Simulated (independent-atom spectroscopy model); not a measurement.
## Photoelectron survey of KAuF₆

Material: KAuF₆, density 4.902 g/cm³ (from a cell in the Crystallography Open Database). Simulated survey. Each area is atoms × Dirac-Hartree-Slater cross section × dipole angular factor (unpolarised light) × TPP-2M mean free path, with flat transmission and tabulated elemental binding energies, so there are no chemical shifts. The TPP-2M gap parameter is set to 0, which shortens the paths if the solid is an insulator. Listed are full shells bound by more than 14 eV, with kinetic energy above 150 eV and area above 1 % of the strongest (a doublet is listed only if both partners pass the cuts on binding and kinetic energy, and then whole if its stronger partner passes 1 %); Auger lines and the 2s levels of N, O and F are left out, and shallow levels are bands in real solids.

Conditions: photon energy 1486.7 eV, 90° between source and analyser.

```csv
binding energy (eV),assignment,relative intensity
18.3,K 3p,1.9
34.8,K 3s,1.7
57.2,Au 5p3/2,6.0
74.2,Au 5p1/2,2.5
83.9,Au 4f7/2,46.0
87.6,Au 4f5/2,36.1
107.2,Au 5s,2.7
294.6,K 2p3/2,11.7
297.3,K 2p1/2,6.0
335.1,Au 4d5/2,50.8
353.2,Au 4d3/2,33.7
378.6,K 2s,11.1
546.3,Au 4p3/2,22.8
642.7,Au 4p1/2,7.6
685.4,F 1s,100.0
762.1,Au 4s,6.7
```
